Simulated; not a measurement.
# Computed properties of LuPd$_{3}$

```xyz
4
Lattice="4.0435 0.0000 0.0000 0.0000 4.0435 0.0000 0.0000 0.0000 4.0435" Properties=species:S:1:pos:R:3 pbc="T T T"
Lu    0.0000    0.0000    0.0000
Pd    2.0218    0.0000    2.0218
Pd    0.0000    2.0218    2.0218
Pd    2.0218    2.0218    0.0000
```

Atoms are numbered in the order listed.

The cell is the one relaxed in the Materials Project (mp-1158), not relaxed further here; entries there can be hypothetical.

Spin polarisation is left out, and whether a magnetic state lies lower isn't shown here.

Spin–orbit coupling is left out, though it moves levels of the heavy atoms by tenths of an eV or more.

All numbers are computed: DFT, LDA, all-electron LAPW, scalar-relativistic; DFT, LDA, PAW with the program's default frozen-core files, scalar-relativistic.

For LAPW: a Γ-centred 9×9×9 k mesh, Fermi–Dirac smearing of 0.08 eV, basis error target 1 meV/atom, no spin polarisation. PAW takes a cutoff of 420 eV at this cell (files made with PBE, cores remade for this functional). The runs share mesh, smearing and spin set-up. Values come from LAPW unless marked.

```yaml
Pressure_at_this_cell: -7.92 GPa
Density_of_states_at_the_Fermi_level_0.2_eV_bin: 2.46 states/eV per cell
Volume_per_atom: 16.53 Å³
```

Question: Predict this quantity. Band gap.

Answer: none: with an odd electron count and no spin polarisation the bands can't all be full, a metal in this set-up (spin order or a larger cell could open a gap).

Question: Predict this quantity. Löwdin charges (with 0.85 e of the cell spilling out of the atomic basis, so their sizes and signs hang on that basis).

Answer: Lu1 -1.08, Pd2 0.65 e.

Question: Give the computed value. Bader charges (from the PAW run).

Answer: Lu1 +1.55, Pd2 -0.52 e.

Time and hardware: of two timed runs behind this (inputs of 4 atoms), the shorter took 19 s of wall time and the longer 53 s, on one thread (processor not recorded). The program was a development build.
